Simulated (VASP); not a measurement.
## Sn2Pt: single point with PBE

Crystal: Sn2Pt.

```
CELL_PARAMETERS angstrom
0.00000 3.21250 3.21250
3.21250 0.00000 3.21250
3.21250 3.21250 0.00000
ATOMIC_POSITIONS crystal
Sn 0.25000 0.25000 0.25000
Sn 0.75000 0.75000 0.75000
Pt 0.00000 0.00000 0.00000
```

The cell isn't the ideal one: the database's cell and atoms.

- Program: VASP 6.6.1
- Task: single point
- Functional: PBE
- Potentials or basis: VASP PAW PBE potentials, release 64 (Sn_d, Pt)
- Cutoff: 520 eV
- k mesh: 12 × 12 × 12
- Occupations: gaussian, width 0.1 eV
- Spin: no spin polarisation

```json
{
 "Pressure": "6.3 GPa",
 "Band gap on the k mesh": "none (metal or under the smearing width)"
}
```

Levels at points of the mesh, in eV from the Fermi level:
```tsv
k point	band 16	band 17	band 18	band 19	band 20	band 21	band 22	band 23
(0.00, 0.00, 0.00)	-3.67	-2.89	2.40	2.40	2.40	2.73	2.73	2.73
(0.50, 0.00, 0.00)	-3.62	-3.62	-0.68	-0.68	0.76	0.99	2.77	2.77
(0.50, 0.50, 0.00)	-3.56	-3.55	-3.42	-3.42	-0.56	2.11	7.14	7.14
```

Wall time 120 s on 1 thread of Intel(R) Xeon(R) Platinum 8488C (Sapphire Rapids), with other jobs on the host, peak memory 0.28 GiB.

The run has no spin-orbit coupling, so splittings on Pt are missing.
